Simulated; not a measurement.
YbAs: convergence with k mesh

Input of the first run (k mesh 3 × 3 × 3); the others differ in this setting and in those tied to it:

The input input.yaml:

```yaml
crystal:
  lattice:
    - [0.0, 2.849, 2.849]
    - [2.849, 0.0, 2.849]
    - [2.849, 2.849, 0.0]
  atoms:
    - { symbol: Yb, position: [0.001325, -0.006992, -0.001647], spin: 1.0 }
    - { symbol: As, position: [0.492438, 0.499988, 0.506464] }
hamiltonian:
  xc: pbe
  pseudopotentials: { kind: paw }
magnetization:
  spin_polarized: true
kpoints:
  mp_grid: { grid: [3, 3, 3] }
scf:
  occupations: { method: gaussian, width: 0.1 }
output:
  forces: true
  stress: true
  eigenvalues: true
```

Potentials or basis: built-in PAW.

Run with:

```console
$ dft run input.yaml --threads 2 --pin off --max-ram 5632MiB --backend cpu --events-out ev --progress --plain --runs-dir out
```

The cell isn't the ideal one: atoms moved at random, drawn with an rms of 0.05 Å.

Hardware: 2 threads of Arm Neoverse V1, on a shared host.

The values tried are 3 × 3 × 3, 4 × 4 × 4, 5 × 5 × 5, 6 × 6 × 6, 7 × 7 × 7, 9 × 9 × 9, 11 × 11 × 11, 13 × 13 × 13, loosest first. From which on does the energy stay within 1 meV/atom of the tightest run that finished?

From 9 × 9 × 9 on.

```tsv
k mesh	energy less the tightest run, at zero smearing (meV/atom)	pressure (GPa)	largest force (eV/Å)	SCF cycles	CPU time (s)	peak memory (GiB)
3 × 3 × 3	2.01	4.00	0.267	12	6	0.33
4 × 4 × 4	-7.30	4.02	0.292	13	13	0.38
5 × 5 × 5	-12.87	3.83	0.273	14	25	0.44
6 × 6 × 6	-8.10	3.60	0.265	14	47	0.55
7 × 7 × 7	-6.57	3.65	0.270	14	68	0.65
9 × 9 × 9	0.81	3.71	0.260	16	160	0.97
11 × 11 × 11	0.37	3.68	0.259	14	260	1.5
13 × 13 × 13	0.00	3.69	0.261	14	430	2.2
```

Against the tightest run, the pressure stays within 0.1 GPa from 6 × 6 × 6 on; the largest force stays within 0.005 eV/Å from 9 × 9 × 9 on. Meshes of other sizes hit other points, so gaps and Fermi surfaces needn't settle smoothly. The tightest run that finished is the yardstick and may itself not be fully converged.

Caveat, for the tightest run too: spin-orbit coupling is left out, which moves the levels of the heavy elements; without U or exact exchange the f levels are misplaced, which can close gaps and shift moments and volumes; the starting moments weren't kept. The state reached can hang on the start; a lower one may exist.
